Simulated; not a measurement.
# BN: a line through an energy map

Aim: follow the energy of BN (P6_3mc, No. 186; 4 atoms in the cell) along one coordinate, normal strain along x, with the other held at amplitude of mode 4 (476 cm⁻¹) = 0.000 Å.

Method: DFT LDA, scalar-relativistic, plane waves, PAW.

## (1) The starting structure

Symmetry: P6_3mc, No. 186, hexagonal system. The conventional cell has a = 2.523 Å, b = 2.523 Å, c = 4.175 Å, α = 90.00°, β = 90.00°, γ = 120.00°. Around B (site symmetry 3m) lie 4 N at 1.55 to 1.56 Å. Around N (site symmetry 3m) lie 4 B at 1.55 to 1.56 Å.

As a file:

```xyz
4
Lattice="2.5233 0.0000 0.0000 -1.2617 2.1853 0.0000 0.0000 0.0000 4.1752" Properties=species:S:1:pos:R:3 pbc="T T T"
B     1.2617    0.7284    4.1740
B     0.0000    1.4568    2.0864
N     1.2617    0.7284    2.6107
N     0.0000    1.4568    0.5231
```

It goes back to an entry of the Materials Project, which need not be the stable form.

It is the result of an earlier relaxation at this level (volume 5.76 Å³/atom; gap on the mesh: 4.93 eV).

## (2) Plan of the line

The energy is mapped over a normal mode and a strain (zone-centre modes of the cell shown) (x along [1 0 0], y along [1 2 0], z along [0 0 1] of the conventional cell).

- amplitude of mode 4 (476 cm⁻¹), largest displacement in the unstrained cell: 7 values from −0.124 to 0.124 Å
- normal strain along x: 7 values from −7.00 to 7.00 %

Nothing else is relaxed (the pattern is fixed in fractional coordinates). Energies count from the relaxed high-symmetry cell. Points are written as (first, second).

The modes come from a phonon run on the reference cell, made beforehand.

The patterns, per unit of each coordinate (Å):

| atom | x1 | y1 | z1 |
| --- | --- | --- | --- |
| B1 | 0.934 | 0.000 | 0.000 |
| B2 | -0.934 | 0.000 | 0.000 |
| N3 | -1.000 | 0.000 | 0.000 |
| N4 | 1.000 | 0.000 | 0.000 |

## (3) Point (0.000 Å, −7.00 %)

File input.yaml:

```yaml
crystal:
  lattice:
    - [2.3466945079, 0.0, 0.0]
    - [-1.173347254, 2.1852656546, 0.0]
    - [0.0, 0.0, 4.1752150364]
  atoms:
    - { symbol: B, position: [0.6666666667, 0.3333333333, 0.999708731] }
    - { symbol: B, position: [0.3333333333, 0.6666666667, 0.499708731] }
    - { symbol: "N", position: [0.6666666667, 0.3333333333, 0.625291269] }
    - { symbol: "N", position: [0.3333333333, 0.6666666667, 0.125291269] }
basis:
  ecutwfc: 520.0
kpoints:
  mp_grid: { grid: [12, 12, 6] }
hamiltonian:
  xc: lda
  pseudopotentials: { kind: paw }
scf:
  occupations: { method: gaussian, width: 0.05 }
output:
  forces: true
  stress: true
  eigenvalues: true
  write_density: true
  write_potential: true
  elf: true
  volumetric_format: npy
```

The run is started by

```console
> dft run input.yaml --threads 1 --pin off --max-ram 2048MiB --backend cpu --events-out ev --progress --plain --runs-dir out
```

Further runs follow: the other points of the line.

**Question.** What will these runs give? Wanted: for each run, normal strain along x; energy; slope; pressure; largest force on an atom.

The runs gave:

| normal strain along x (%) | step | energy (eV) | slope (eV per %) | pressure (GPa) | band gap on the k-mesh (eV) | largest force on an atom (eV/Å) |
| --- | --- | --- | --- | --- | --- | --- |
| −7.00 | 3 | 0.416 | −0.13 | 35.5 | 4.33 | 0.64 |
| −4.67 | 4 | 0.175 | −0.08 | 21.9 | 4.56 | 0.37 |
| −2.33 | 5 | 0.041 | −0.04 | 10.1 | 4.76 | 0.16 |
| 0.00 | – | 0.000 | 0.00 | 0.0 | 4.93 | 0.00 |
| 2.33 | 6 | 0.037 | 0.03 | −8.7 | 4.94 | 0.11 |
| 4.67 | 7 | 0.142 | 0.06 | −16.1 | 4.97 | 0.18 |
| 7.00 | 8 | 0.302 | 0.08 | −22.4 | 4.88 | 0.22 |

Energies count from the relaxed high-symmetry cell. Rows without a step come from runs not printed here or follow by symmetry. Slopes come from the forces (and the stress, where the cell changes), not from differences of energies.

In words: The lowest point of the line is at 0.00 %, 0.000 eV from the zero. A fit to energies and slopes at the lowest point and its two neighbours puts the minimum at 0.000 %, with a curvature of about 0.014 eV per %². The highest point computed, at −7.00 %, lies 0.416 eV above the lowest. This is one cut through a surface in two coordinates; it holds the lowest point sampled, which need not be a minimum. A rigid map gives upper bounds: relaxing the other coordinates can only lower a point.

The gaps are Kohn-Sham values of a semilocal functional, not quasiparticle or optical gaps. Such gaps usually fall short of the measured ones.

**Sources of the measured values.**

Q: What are the lattice constants?
A: High-resolution electron microscopy of a relaxed epitaxial film on c-plane sapphire gives approximately a = 2.58 Å and c = 4.29 Å [2]. The c value is unusually long, as bulk samples usually give about 4.2 Å. Zero-point motion lengthens both constants by roughly 0.01 Å over a static calculation, but it is present in film and bulk alike and so doesn't explain the excess.

Q: How stiff is it?
A: A Young's modulus of about 860 GPa is quoted from earlier work on a millimetre-size bulk crystal of 98% purity [2]. Nanoindentation of the sapphire-supported film along [0001], to a depth of only 15 nm, gives 339 GPa [2]. The film value lies even below the modulus of sapphire, roughly 400 GPa, so the substrate alone can't explain it; defects in the film may contribute. The bulk value is the better one for comparison with a perfect crystal.

Q: When does hexagonal BN transform?
A: On compression at room temperature, a Raman frequency drops abruptly near 13 GPa, with small hysteresis [1]. The authors believe that the new phase is wurtzite, citing earlier x-ray work and calculations [1]. This onset need not match a computed enthalpy crossing.

Q: How does the Raman mode then shift?
A: It rises by about 3.8 cm⁻¹/GPa above the transition [1].

Sources

[1] "Comparative High Pressure Raman Study of Boron Nitride Nanotubes and Hexagonal Boron Nitride" (2006, arXiv:cond-mat/0603223)
[2] "Chemically stabilized epitaxial wurtzite-BN thin film" (2018, arXiv:1801.09329)

Run times: 8 timed runs behind this (inputs of 4 atoms) took 9.2 s to 7.4 min of wall time each (median 11 s), on one thread of Arm Neoverse N1. For example: LDA single point (6 runs), 9.2 to 14 s each; LDA cell relaxation, 23 s. Each time covers all that its run computed. The hosts were shared, and the program was a development build.
